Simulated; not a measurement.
Migration of Li in SiC

Theory: DFT PBE, scalar-relativistic, plane waves, PAW. Settings: 420 eV cutoff, 2×2×2 k-mesh, Gaussian smearing of 0.02 eV, no spin polarisation.

In a supercell of 32 host sites, interstitial Li hops to an equivalent place, moving 3.09 Å between the relaxed ends. Climbing-image nudged elastic band at fixed cell with images 0 (start) to 6 (end), the path measured over all atoms, converged to 0.05 eV/Å; the order of the saddle wasn't checked, and the small cell leaves errors of about a tenth of an eV.

Command:

```bash
dft run input.yaml --threads 4 --pin off --max-ram 10240MiB --backend cpu --events-out ev --progress --plain --runs-dir out
```

Input:

```yaml
crystal:
  lattice:
    - [3.0941201811, -5.3591733586, 0.0]
    - [-6.1882403624, 1.0e-10, 0.0]
    - [0.0, 0.0, -10.1293391981]
  atoms:
    - { symbol: Si, position: [0.3333311156, 0.166665976, 0.0625643986] }
    - { symbol: Si, position: [0.8390289131, 0.1780679968, 0.05548891] }
    - { symbol: Si, position: [0.3219347987, 0.6609683793, 0.0554857918] }
    - { symbol: Si, position: [0.8390297731, 0.6609620109, 0.0554892837] }
    - { symbol: Si, position: [0.1665202912, 0.3334762601, 0.5626211679] }
    - { symbol: Si, position: [0.6669560872, 0.3334788882, 0.5626235425] }
    - { symbol: Si, position: [0.1665196694, 0.8330444791, 0.5626216261] }
    - { symbol: Si, position: [0.6666660506, 0.8333334463, 0.5625299863] }
    - { symbol: Si, position: [0.495959482, 0.4919265063, 0.3166287467] }
    - { symbol: Si, position: [0.9999998854, 0.5000003959, 0.3122982736] }
    - { symbol: Si, position: [0.4959596253, 1.0040349688, 0.3166290076] }
    - { symbol: Si, position: [1.0080692488, 1.0040357016, 0.3166294291] }
    - { symbol: Si, position: [0.5004565042, 0.5009164756, 0.8112533202] }
    - { symbol: Si, position: [1.0000006453, 0.5000004753, 0.8067435007] }
    - { symbol: Si, position: [0.5004564784, 0.9995409621, 0.8112532439] }
    - { symbol: Si, position: [0.9990817962, 0.9995413479, 0.8112544896] }
    - { symbol: C, position: [0.3333298638, 0.1666657627, 0.2505400887] }
    - { symbol: C, position: [0.8338350926, 0.1676764399, 0.2487177577] }
    - { symbol: C, position: [0.3323224844, 0.6661621722, 0.2487157935] }
    - { symbol: C, position: [0.8338354436, 0.6661601674, 0.2487176016] }
    - { symbol: C, position: [0.1670774555, 0.3329204102, 0.7497796005] }
    - { symbol: C, position: [0.6658431142, 0.3329221516, 0.7497806579] }
    - { symbol: C, position: [0.1670770084, 0.834157334, 0.7497797588] }
    - { symbol: C, position: [0.6666653668, 0.8333332204, 0.749994724] }
    - { symbol: C, position: [0.0001645196, 8.27215e-05, 0.5010993808] }
    - { symbol: C, position: [0.4999149455, 8.42793e-05, 0.5011002245] }
    - { symbol: C, position: [1.146e-07, 0.5000003103, 0.499263233] }
    - { symbol: C, position: [0.4999152884, 0.4998322713, 0.501099844] }
    - { symbol: C, position: [-0.0005994758, -0.0002993986, 1.0000241223] }
    - { symbol: C, position: [0.5002945339, -0.0002963423, 1.0000214318] }
    - { symbol: C, position: [5.537e-07, 0.5000003844, 0.9932600011] }
    - { symbol: C, position: [0.5002951655, 0.5005928204, 1.0000217977] }
    - { symbol: Li, position: [0.6666661197, 0.8333335363, 0.1774752262] }
basis:
  ecutwfc: 420
  xc_grid: 2
kpoints:
  mp_grid: { grid: [2, 2, 2], shift: [0.0, 0.0, 0.0] }
hamiltonian:
  xc: pbe
scf:
  occupations: { method: gaussian, width: 0.02 }
output:
  forces: true
neb:
  images: 5
  f_tol: 0.05
  max_iterations: 70
  order_check: false
  final_atoms:
    - { symbol: Si, position: [0.3390379891, 0.1780677622, 0.0554892837] }
    - { symbol: Si, position: [0.833334024, 0.1666651396, 0.0625643986] }
    - { symbol: Si, position: [0.3390316207, 0.6609664194, 0.0554857918] }
    - { symbol: Si, position: [0.8219320032, 0.6609609164, 0.05548891] }
    - { symbol: Si, position: [0.1669555209, 0.3334751903, 0.5626216261] }
    - { symbol: Si, position: [0.6665211118, 0.333477199, 0.5626235425] }
    - { symbol: Si, position: [0.1666665537, 0.8333326043, 0.5625299863] }
    - { symbol: Si, position: [0.6665237399, 0.8330440311, 0.5626211679] }
    - { symbol: Si, position: [0.4999996041, 0.4999994895, 0.3122982736] }
    - { symbol: Si, position: [0.9959650312, 0.4919246565, 0.3166290076] }
    - { symbol: Si, position: [0.5080734937, 1.0040329758, 0.3166287467] }
    - { symbol: Si, position: [0.9959642984, 1.0040335473, 0.3166294291] }
    - { symbol: Si, position: [0.4999995247, 0.50000017, 0.8067435007] }
    - { symbol: Si, position: [1.0004590379, 0.5009155162, 0.8112532439] }
    - { symbol: Si, position: [0.4990835244, 0.9995400287, 0.8112533202] }
    - { symbol: Si, position: [1.0004586521, 0.9995404483, 0.8112544896] }
    - { symbol: C, position: [0.3338398326, 0.1676752762, 0.2487176016] }
    - { symbol: C, position: [0.8333342373, 0.1666641012, 0.2505400887] }
    - { symbol: C, position: [0.3338378278, 0.6661603122, 0.2487157935] }
    - { symbol: C, position: [0.8323235601, 0.6661586527, 0.2487177577] }
    - { symbol: C, position: [0.165842666, 0.3329196744, 0.7497797588] }
    - { symbol: C, position: [0.6670778484, 0.3329209626, 0.7497806579] }
    - { symbol: C, position: [0.1666667796, 0.8333321465, 0.749994724] }
    - { symbol: C, position: [0.6670795898, 0.8341570453, 0.7497796005] }
    - { symbol: C, position: [-8.27215e-05, 8.17981e-05, 0.5010993808] }
    - { symbol: C, position: [0.5001677287, 8.30171e-05, 0.501099844] }
    - { symbol: C, position: [-8.42793e-05, 0.4998306662, 0.5011002245] }
    - { symbol: C, position: [0.4999996897, 0.4999998044, 0.499263233] }
    - { symbol: C, position: [0.0002993986, -0.0003000772, 1.0000241223] }
    - { symbol: C, position: [0.4994071796, -0.0002976548, 1.0000217977] }
    - { symbol: C, position: [0.0002963423, 0.5005908762, 1.0000214318] }
    - { symbol: C, position: [0.4999996156, 0.5000001693, 0.9932600011] }
    - { symbol: Li, position: [0.1666664637, 0.8333325833, 0.1774752262] }
```

Course of the band:

```
iteration largest band force (eV/Å) climbing image energies over image 0 (eV)
        1                     22.499            none  0.000 1.707 7.279 11.719 7.279 1.707 0.000
        2                     12.868            none   0.000 1.091 4.202 6.643 4.202 1.091 0.000
        3                      6.245            none   0.000 0.768 2.329 3.354 2.329 0.768 0.000
        4                      2.847            none   0.000 0.752 1.937 2.333 1.937 0.752 0.000
        5                      1.060            none   0.000 0.781 1.825 1.889 1.825 0.781 0.000
        6                      0.508               2   0.000 0.817 1.817 1.757 1.817 0.817 0.000
        7                      0.343               2   0.000 0.996 1.874 1.767 1.812 0.815 0.000
        8                      0.669               2   0.000 1.006 1.868 1.780 1.800 0.796 0.000
        9                      0.333               2   0.000 1.003 1.867 1.744 1.800 0.797 0.000
       10                      0.094               2   0.000 0.997 1.867 1.742 1.795 0.791 0.000
       11                      0.042               2   0.000 0.995 1.867 1.740 1.790 0.784 0.000
```

Final band:

```
image path (Å) E − E(0) (eV) Li x (Å) Li y (Å) Li z (Å) force on Li (eV/Å)
    0      0.00          0.000    -3.094    -3.573    -1.798                0.00
    1      0.70          0.995    -3.641    -3.248    -1.661                1.97
    2      1.41          1.867    -4.225    -2.901    -1.607                0.00
    3      2.01          1.740    -4.666    -2.585    -1.609                0.34
    4      2.62          1.790    -4.631    -2.015    -1.616                0.74
    5      3.22          0.784    -4.635    -1.433    -1.674                2.04
    6      3.82          0.000    -4.641    -0.893    -1.798                0.00
```

Barrier 1.87 eV. Time: 3.8 min on 4 threads of Intel(R) Xeon(R) Platinum 8488C (Sapphire Rapids) (shared host), peak memory 1.8 GiB.